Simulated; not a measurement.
A trial cell of BW₂, before relaxation:

```cif
data_structure
_symmetry_space_group_name_H-M 'P-3m1'
_symmetry_Int_Tables_number 164
_cell_length_a 4.7765
_cell_length_b 4.7765
_cell_length_c 4.9813
_cell_angle_alpha 90.000
_cell_angle_beta 90.000
_cell_angle_gamma 120.000
_cell_volume 98.42
loop_
_atom_site_label
_atom_site_type_symbol
_atom_site_symmetry_multiplicity
_atom_site_Wyckoff_symbol
_atom_site_fract_x
_atom_site_fract_y
_atom_site_fract_z
_atom_site_occupancy
B1 B 2 d 0.33333 0.66667 0.10443 1
W1 W 3 f 0.50000 0.00000 0.50000 1
W2 W 1 b 0.00000 0.00000 0.50000 1
```

These are results of DFT PBE, scalar-relativistic, plane waves, PAW, not measurements. Cutoff 420 eV, Gaussian smearing, Γ-centred meshes. Cell and atoms relax first on a coarse mesh and then on a finer one. In between, the cell is made exact in the group found at 0.06 Å. In metals the finer mesh still leaves noise of several meV/atom or more. The steps can't lower the symmetry of their start. No spin polarisation.

A guess keeps its type if space group and coordination stay and the shape of the cell changes little (axis ratios within about 15 %, angles within 6°); the volume may change.

Problem. Does this structure survive the relaxation?

Solution. It doesn't keep its type. The symmetry goes from P-3m1 (No. 164) to P6/mmm (No. 191). The volume per atom shrinks by 13.1 %, from 16.4 to 14.3 Å³. The shortest distance goes from 2.39 Å (W–W) to 2.23 Å (B–W). Counting neighbours within 15 % of an atom's shortest distance, the start has B 3, W 6/8 and the end B 6, W 4/8. In detail, at the end around B lie 6 W at 2.23 Å; W on a site of symmetry mmm has 4 B at 2.23 Å and 8 W at 2.88–2.98 Å; W on a site of symmetry 6/mmm has 8 W at 2.88–2.98 Å.

```cif
data_structure
_symmetry_space_group_name_H-M 'P6/mmm'
_symmetry_Int_Tables_number 191
_cell_length_a 5.7582
_cell_length_b 5.7582
_cell_length_c 2.9791
_cell_angle_alpha 90.000
_cell_angle_beta 90.000
_cell_angle_gamma 120.000
_cell_volume 85.54
loop_
_atom_site_label
_atom_site_type_symbol
_atom_site_symmetry_multiplicity
_atom_site_Wyckoff_symbol
_atom_site_fract_x
_atom_site_fract_y
_atom_site_fract_z
_atom_site_occupancy
B1 B 2 c 0.33333 0.66667 0.00000 1
W1 W 3 g 0.50000 0.00000 0.50000 1
W2 W 1 b 0.00000 0.00000 0.50000 1
```

The zero of energy is the elements' standard structures at the same level; no fitted shifts are applied.

Problem. At what energy does it end?

Solution. +0.64 eV/atom. A positive value: parting into the elements would lower its energy.

The last run used a 12×12×12 mesh for its 6-atom cell and Gaussian smearing of 0.10 eV. Spin–orbit coupling, which can matter for W, is left out. Symmetry constrained the relaxation, so the result can be a saddle point. Another cell of BW2 relaxed alike, in I4/mcm (a cell as deposited in COD), lies 0.91 eV/atom lower, so this cell isn't the stable form at this level.

In counts of neighbours, a slash parts the counts of unlike sites.

Wall-clock times with 6 atoms in the input, where recorded: PBE single point, 24 s; PBE cell relaxation (4 runs), 71 s to 6.9 min each. They ran on one thread of Intel Xeon at 2.5 GHz (Skylake/Cascade Lake). Launch command: `dft run input.yaml --threads 1 --pin off --max-ram 2560MiB --backend cpu --events-out ev --progress --plain --runs-dir out`. The times give a sense of scale, and aren't a controlled comparison. The hosts were shared with other jobs. The program was a development build.
